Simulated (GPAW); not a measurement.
Runs of GPAW 26.7.0 on ScF3. Symmetry: Pm-3m, No. 221, cubic system. The conventional cell has a = 4.012 Å, b = 4.012 Å, c = 4.012 Å, α = 90.00°, β = 90.00°, γ = 90.00°. Sc (site symmetry m-3m) is surrounded by 6 F at 2.01 Å. Around F (site symmetry 4/mmm) lie 2 Sc at 2.01 Å. 

```csv
task,level,potentials or basis,U,cell,k mesh,cutoff (eV),smearing,band path,band points,convergence,supercell,supercell k mesh,mesh quality,gap on the mesh (eV),pressure (GPa),V0 of scaled cells (Å³/atom),B0 (GPa)
band structure,SCAN,"GPAW PAW data sets (gpaw-data 1.2.1), pw",-,as given,6 × 6 × 6,800,fermi-dirac 0.05 eV,"GXMGRX,MR",100,-,-,-,not flagged,7.12,-0.8,-,-
gruneisen,LDA,"the program's PAW data sets (release 1.2.1) made for this functional, newer versions, pw",-,relaxed,7 × 7 × 7,680,fermi-dirac 0.05 eV,-,-,density=1e-06 eigenstates=1e-09,1 × 1 × 1,7 × 7 × 7,not flagged,6.42,0.0,-,-
equation of state,BLYP+D3,"PAW data sets generated in the run's folder for this functional, pw",-,as given,6 × 6 × 6,800,fermi-dirac 0.05 eV,-,-,-,-,-,not flagged,-,-,16.62,(c)
Wannier functions,r2SCAN,"GPAW PAW data sets (gpaw-data 1.2.1), pw",-,as given,7 × 7 × 7,800,fermi-dirac 0.05 eV,-,-,-,-,-,not flagged,7.09,-0.2,-,-
equation of state,LDA,"the program's PAW data sets (release 1.2.1) made for this functional, newer versions, pw",-,as given,6 × 6 × 6,800,fermi-dirac 0.05 eV,-,-,-,-,-,not flagged,-,-,(a),106
dielectric tensor,LDA+U,"the program's PAW data sets (release 1.2.1) made for this functional, pw",Sc d U = 3.5 eV,as given,6 × 6 × 6,650,fermi-dirac 0.001 eV,-,-,-,-,-,not flagged,7.30,-,-,-
one-shot levels of the hybrid HSE06,LDA,"the program's PAW data sets (release 1.2.1) made for this functional, pw",-,as given,3 × 3 × 3,600,fermi-dirac 0.05 eV,-,-,-,-,-,coarse,6.33,-3.4,-,-
band structure,LDA,"PAW data sets generated in the run's folder for this functional, pw",-,as given,6 × 6 × 6,800,fermi-dirac 0.05 eV,"GXMGRX,MR",60,-,-,-,not flagged,6.20,(b),-,-
```

Alike in all rows: no spin polarisation.

Q: Fill in the values left out.

A: (a) 15.61; (b) -4.8; (c) 90.

Caveats: some runs use coarse meshes; an odd mesh through Γ misses points on the zone boundary, where band edges often lie (some runs); the PAW data sets were made with another functional, which shifts forces and pressure a little (some runs); the cutoff is short for stress and forces, so pressures can be off by a GPa or more (some runs); the density grid can change from cell to cell, which puts small steps into energies and stress (some runs); the LO-TO splitting is left out (some runs); the long-wavelength limit can be off by several per cent where d states take part (some runs); response on these states lacks terms of the Hamiltonian (some runs).

Not every run made on this cell is shown here.

Timing: 8 timed runs behind this (inputs of 4 atoms) took 2.1 to 16 min of wall time each (median 5.4 min), on one thread of various AMD EPYC, Arm Neoverse and Intel Xeon processors. Among them: LDA band structure, 2.1 min; BLYP+D3 equation of state, 3.8 min; LDA equation of state, 4.2 min; SCAN band structure, 6.7 min. Each time covers all that its run computed. The hosts were shared with other jobs, which can slow a run.
